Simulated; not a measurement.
Be2C: a jump of Cu

The calculation used DFT PBE, scalar-relativistic, plane waves, PAW. (420 eV cutoff, 3×3×3 k-mesh, Gaussian smearing of 0.02 eV, no spin polarisation)

Host crystal, relaxed:

```
Be C
1.0
     0.00000    2.16420    2.16420
     2.16420    0.00000    2.16420
     2.16420    2.16420    0.00000
Be C
2 1
Direct
  0.75000 0.75000 0.75000
  0.25000 0.25000 0.25000
  0.00000 0.00000 0.00000
```

In a supercell of 24 host sites, interstitial Cu hops to an equivalent place, moving 3.06 Å between the relaxed ends. Climbing-image nudged elastic band at fixed cell with images 0 (start) to 6 (end), the path measured over all atoms, converged to 0.05 eV/Å; the order of the saddle wasn't checked, and the small cell leaves errors of about a tenth of an eV.

Supercell rows in host cell vectors: 0 -2 2; 0 0 2; -2 0 2. Cu was set at (0.500, 0.500, 0.500) of the host cell.

At the relaxed start Cu has 8 Be at 2.01 Å.

Task: What barrier does the band give, and what surrounds the atom at the top?

Result: 3.06 eV at image 3, where Cu has 2 Be at 1.75 Å, 2 C at 1.77 Å.

Cost: 1 run of about 14 core-minutes, on Arm Neoverse V1 (shared hosts).